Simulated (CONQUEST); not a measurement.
Runs of CONQUEST 1.3 on GaSb. It takes space group F-43m (No. 216, cubic). Conventional cell: a = 6.118 Å, b = 6.118 Å, c = 6.118 Å, α = 90.00°, β = 90.00°, γ = 90.00°. Sb (site symmetry -43m) has 4 Ga at 2.65 Å as nearest neighbours. Ga (site symmetry -43m) has 4 Sb at 2.65 Å as nearest neighbours. 

```tsv
task	level	potentials or basis	cell	k mesh	gap on the mesh (eV)	pressure (GPa)	largest force (eV/Å)
single point	PW91	PseudoDojo NC PBE, DZP, grid cutoff 100 Ha	edges of the box strained at random at fixed volume	5 × 5 × 4	0.10	2.7	0.46
single point	PBE	PseudoDojo NC PBE, DZP, multi-site functions of range 10 bohr, grid cutoff 120 Ha	atoms moved at random, drawn with an rms of 0.05 Å	6 × 6 × 5	0.11	2.8	0.63
single point	revPBE	PseudoDojo NC LDA, SZ, grid cutoff 80 Ha	as given	5 × 5 × 3	(a)	6.9	-
single point	PBE	PseudoDojo NC PBE, DZP, multi-site functions of range 3 bohr, grid cutoff 120 Ha	atoms moved at random, drawn with an rms of 0.05 Å	6 × 6 × 5	0.14	6.3	0.90
single point	PBE	PseudoDojo NC PBE, DZP, multi-site functions of range 6.5 bohr, grid cutoff 120 Ha	atoms moved at random, drawn with an rms of 0.05 Å	6 × 6 × 5	0.29	3.1	0.63
single point	PBE	PseudoDojo NC PBE, DZP, multi-site functions of range 5 bohr, grid cutoff 120 Ha	atoms moved at random, drawn with an rms of 0.05 Å	6 × 6 × 5	0.09	5.1	0.74
single point	PBE	PseudoDojo NC PBE, DZP, multi-site functions of range 12 bohr, grid cutoff 120 Ha	atoms moved at random, drawn with an rms of 0.05 Å	6 × 6 × 5	0.11	2.8	0.63
single point	PBE	PseudoDojo NC PBE, DZP, multi-site functions of range 8 bohr, grid cutoff 120 Ha	atoms moved at random, drawn with an rms of 0.05 Å	6 × 6 × 5	0.29	3.1	0.63
```

Alike in all rows: no spin polarisation; smearing fermi-dirac 0.05 eV.

Task: Fill in the values left out.

Result: (a) 0.38.

Caveats: spin-orbit coupling is left out, which moves the levels of the heavy elements; the basis of atomic orbitals isn't converged, which shifts pressures, moduli and gaps; an odd mesh through Γ misses points on the zone boundary, where band edges often lie (some runs); multi-site functions contract the basis, which raises the energy a little and makes forces and stress less exact (some runs); the box holds several primitive cells, so bands are folded and the points are those of the box's own zone (some runs); the potentials were made for another functional, which shifts forces and pressure (some runs); the atomic basis is small (some runs).

A k mesh can miss the band edges, and the runs leave out spin-orbit coupling on Ga, Sb.

Wall time of the runs: revPBE single point, 10 s on one thread of Intel Xeon Platinum 8488C (Sapphire Rapids); PW91 single point, 39 s on one thread of Intel Xeon Platinum 8488C (Sapphire Rapids); PBE single point (6 runs), 43 to 92 s each on one thread of AMD EPYC 9R45 (Zen 5). Launch command: `Conquest`. The times give a sense of scale, and aren't a controlled comparison. The hosts were shared with other jobs.
